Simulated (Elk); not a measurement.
## InP: equation of state with LDA

**Experimental background.**

A printed reference work, data compilation reports, for a bulk crystal of InP: bulk modulus 71 GPa.

InP:

```
In P
1.0
     0.00000    2.93050    2.93050
     2.93050    0.00000    2.93050
     2.93050    2.93050    0.00000
In P
1 1
Cartesian
  0.0000 0.0000 0.0000
  4.3957 4.3957 4.3957
```

```json
{"Program": "Elk 11.2.3 (patched build)", "Task": "equation of state", "Functional": "LDA", "Potentials or basis": "APW+lo converged", "rgkmax": "10", "k mesh": "8 × 8 × 8", "Occupations": "fermi-dirac, width 0.05 eV", "Spin": "no spin polarisation", "Local orbitals added to the species files": "[\"P d\"]", "Muffin-tin radii": "In 2.43, P 2.06 bohr", "gmaxvr": "20", "lmaxapw": "10", "lmaxo": "8", "nrmtscf": "1.5", "nxlo": "2", "lorbcnd": "yes", "nempty": "8", "epspot": "1e-06", "epsengy": "1e-05", "maxscl": "120", "tforce": "yes"}
```

The equilibrium volume is 24.73 Å³/atom, the bulk modulus is 71 GPa and the pressure derivative of the bulk modulus is 4.7.

Energy against volume, from the lowest point:
| volume (Å³/atom) | energy (meV/atom) |
| --- | --- |
| 23.657 | 11.33 |
| 24.160 | 3.08 |
| 24.663 | 0.00 |
| 25.167 | 1.57 |
| 25.670 | 7.27 |
| 26.173 | 16.65 |
| 26.677 | 29.27 |

All runs of the series together: 18 min on 2 threads of Arm Neoverse V1, on a shared host.

Against the measured bulk modulus of InP, 71 GPa (a printed reference work, data compilation), the calculated 71 GPa is off by +0.3 %. The fit is for a static lattice scaled at fixed shape and fixed fractional positions.

LDA usually gives volumes a few per cent too small.
